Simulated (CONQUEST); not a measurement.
Pd:

```
CELL_PARAMETERS angstrom
2.75277 0.00000 0.00000
0.00000 2.75277 0.00000
0.00000 0.00000 3.89300
ATOMIC_POSITIONS crystal
Pd 0.00000 0.00000 0.00000
Pd 0.50000 0.50000 0.50000
```

```yaml
Program: CONQUEST 1.3
Task: single point
Functional: PBE
Potentials_or_basis: PseudoDojo NC PBE, DZP, grid cutoff 120 Ha
k_mesh: 8 × 8 × 6
Occupations: fermi-dirac, width 0.05 eV
Spin: no spin polarisation
```

On this cell: pressure 9.5 GPa; largest force zero by symmetry; band gap on the k mesh none (metal or under the smearing width).

The same run follows on a disturbed copy (atoms of the box moved at random, drawn with an rms of 0.05 Å):

```
Pd
1.0
     2.75277    0.00000    0.00000
     0.00000    2.75277    0.00000
     0.00000    0.00000    3.89300
Pd
2
Cartesian
  0.0562 -0.0164 -0.0177
  1.3234 1.3341 1.9595
```

Problem. What does the disturbed cell give?

Solution. The energy (extrapolated to zero smearing) moves by +19.5 meV/atom; pressure 10.3 GPa; largest force 0.704 eV/Å; band gap on the k mesh none (metal or under the smearing width).

Forces in eV/Å, atoms in the order of the input:
```
Pd  -0.581 -0.144  0.372
Pd   0.574  0.147 -0.374
```

Caveats: the basis of atomic orbitals isn't converged, which shifts pressures, moduli and gaps; the box holds several primitive cells, so bands are folded and the points are those of the box's own zone (some runs); the run breaks the cell's symmetry a little (some runs).

Of two timed runs behind this (PBE single point), the shorter took 45 s of wall time and the longer 51 s, on one thread of Intel Xeon 6975P-C (Granite Rapids). Launch command: `Conquest`. The hosts were shared with other jobs.
